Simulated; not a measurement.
# P2O3: gradients before and after relaxing the atoms

Start: an entry of the Crystallography Open Database (COD), taken as it stands.

Space group P2_1/m (No. 11); a = 6.4300, b = 7.8870, c = 6.8120 Å, β = 106.01°.

| site | Wyckoff | site symmetry | x | y | z |
| --- | --- | --- | --- | --- | --- |
| P1 | 2e | m | 0.7413 | 0.2500 | 0.4892 |
| P3 | 2e | m | 0.3524 | 0.2500 | 0.6415 |
| P5 | 4f | 1 | 0.7435 | 0.4372 | 0.8645 |
| O9 | 2e | m | 0.8116 | 0.2500 | 0.9708 |
| O11 | 4f | 1 | 0.4788 | 0.4103 | 0.7803 |
| O15 | 4f | 1 | 0.8077 | 0.4105 | 0.6499 |
| O19 | 2e | m | 0.4775 | 0.2500 | 0.4597 |

One atom of each set is listed.

Method: Kohn–Sham DFT, PBE, plane waves and PAW, scalar-relativistic, 420 eV cutoff, Γ-centred 4×3×4 k-points, Fermi–Dirac smearing 0.01 eV.

The largest force at the start is 0.73 eV/Å. Relaxing the ions at fixed cell moves them by 0.100 Å at most (atom 15, O) and 0.077 Å rms. End positions:

P1 (0.7534, 0.2500, 0.4951)
P3 (0.3604, 0.2500, 0.6467)
P5 (0.7542, 0.4383, 0.8738)
O9 (0.8229, 0.2500, 0.9820)
O11 (0.4859, 0.4122, 0.7875)
O15 (0.8232, 0.4125, 0.6572)
O19 (0.4853, 0.2500, 0.4625)

```csv
site,moved (Å),first shell before,first shell after,V_zz before (10²¹ V/m²),η before
P1,0.077,3 O at 1.65 Å,3 O at 1.67–1.68 Å,-16.67,0.01
P3,0.054,3 O at 1.65 Å,3 O at 1.67 Å,-16.43,0.01
P5,0.080,3 O at 1.64–1.65 Å,3 O at 1.66–1.68 Å,-16.45,0.02
O9,0.090,"2 P at 1.65 Å, angle 127°","2 P at 1.66 Å, angle 127°",11.71,0.42
O11,0.059,"2 P at 1.65 Å, angle 126°","2 P at 1.67–1.68 Å, angle 126°",11.51,0.45
O15,0.100,"2 P at 1.64–1.65 Å, angle 127°","2 P at 1.67 Å, angle 126°",11.53,0.42
O19,0.048,"2 P at 1.65 Å, angle 127°","2 P at 1.67–1.68 Å, angle 126°",11.68,0.45
```

(1) What are V_zz and η after the relaxation?

Answers

(1) 

```json
{"site": "P1", "V_zz after": "-16.06", "η after": "0.01", "change of V_zz": "+0.61"}
{"site": "P3", "V_zz after": "-15.94", "η after": "0.00", "change of V_zz": "+0.49"}
{"site": "P5", "V_zz after": "-15.85", "η after": "0.01", "change of V_zz": "+0.60"}
{"site": "O9", "V_zz after": "11.74", "η after": "0.49", "change of V_zz": "+0.03"}
{"site": "O11", "V_zz after": "11.54", "η after": "0.52", "change of V_zz": "+0.03"}
{"site": "O15", "V_zz after": "11.53", "η after": "0.51", "change of V_zz": "0.00"}
{"site": "O19", "V_zz after": "11.60", "η after": "0.53", "change of V_zz": "-0.08"}
```

The largest change of V_zz is on P1, from -16.67 to -16.06. In per cent, |V_zz| changes by -4 to -3 on P, -1 to 0 on O (all sites that start above 0.5).

Before: At this cell the principal stresses reach 5 GPa in size with PBE, which can matter for small gradients.

Timing: of two timed runs behind this (inputs of 20 atoms), the shorter took 27 s of wall time and the longer 97 s, on 4 threads of Arm Neoverse N1. Launch command: `dft run input.yaml --threads 4 --pin off --max-ram 8192MiB --backend cpu --events-out ev --progress --plain --runs-dir out`. The hosts were shared, so the times are rough. The program was a development build.
